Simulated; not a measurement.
**ScCu4Sn under changes of volume**

One of the cells (14.944 Å³/atom); the others are scaled copies at fixed shape and fractional positions:

```xyz
6
Lattice="0.0000 3.5524 3.5524 3.5524 0.0000 3.5524 3.5524 3.5524 0.0000" Properties=species:S:1:pos:R:3 pbc="T T T"
Sn    1.7762    1.7762    1.7762
Cu    4.4445    2.6603    2.6603
Cu    4.4445    4.4445    4.4445
Cu    2.6603    2.6603    4.4445
Cu    2.6603    4.4445    2.6603
Sc    0.0000    0.0000    0.0000
```

The cell comes from a database or a generator and needn't be the stable form of this composition.

* Program: an electronic-structure code
* Functional: PBE
* Potentials or basis: built-in PAW
* Cutoff: 420 eV (not typed: the program's choice for these potentials)
* k mesh: 7 × 7 × 7
* Occupations: fermi-dirac, width 0.05 eV
* Spin: no spin polarisation

```tsv
volume (Å³/atom)	energy over the lowest point (meV/atom)	pressure (GPa)	largest force (eV/Å)
14.047	25.87	8.9	0.040
14.346	12.24	5.9	0.029
14.645	?	?	?
14.944	0.00	1.0	0.011
15.243	0.27	-1.1	0.004
15.541	4.17	-2.9	0.003
15.840	11.28	-4.6	0.009
```

Question: What does the run at 14.645 Å³/atom give?

Answer: Energy over the lowest point 3.81 meV/atom; pressure 3.3 GPa; largest force 0.019 eV/Å.

Worked out: A Birch-Murnaghan fit of order 3 (a polynomial in V^(-2/3)) to the other rows has its minimum at 15.07 Å³/atom with B0 = V·E''(V) = 105 GPa and B' = 5.0 at fixed shape and positions, which overstates the stiffness. It gives 3.81 meV/atom at 14.645 Å³/atom, against the run's 3.81, and -dE/dV = 3.2 GPa, against 3.3.

Energies are extrapolated to zero smearing.

Cost: 7 timed runs behind this (PBE single point; inputs of 6 atoms) took 2.3 to 3.1 s of wall time each (median 2.4 s), on 2 threads of Intel Xeon 6975P-C (Granite Rapids). Launch command: `dft run input.yaml --threads 2 --pin off --max-ram 5120MiB --backend cpu --events-out ev --progress --plain --runs-dir out`. The hosts were shared, and the program was a development build.
